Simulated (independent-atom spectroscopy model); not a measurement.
# Electron backscattering and penetration of KSe

Material: KSe, density 2.809 g/cm³ (from a DFT-relaxed cell). Monte Carlo simulation with 6000 electron tracks, free-atom Dirac elastic cross sections and the Joy-Luo stopping power; no straggling, secondaries or channelling.

Beam tilt 60° from the normal.

| beam (keV) | backscatter coefficient | mean exit energy / beam energy | depth holding 99 % of tracks (nm) | median deposition depth (nm) | radius holding 90 % of exits (nm) |
| --- | --- | --- | --- | --- | --- |
| 7 | 0.49 | 0.77 | 530 | 130 | 320 |
| 20 | 0.51 | 0.78 | 3000 | 790 | 1900 |
| 50 | 0.50 | 0.79 | 14000 | 3800 | 8700 |

Run: 1.5 s of CPU time on 1 thread of Intel(R) Xeon(R) Processor @ 2.60GHz (shared host), peak memory 0.87 GiB.
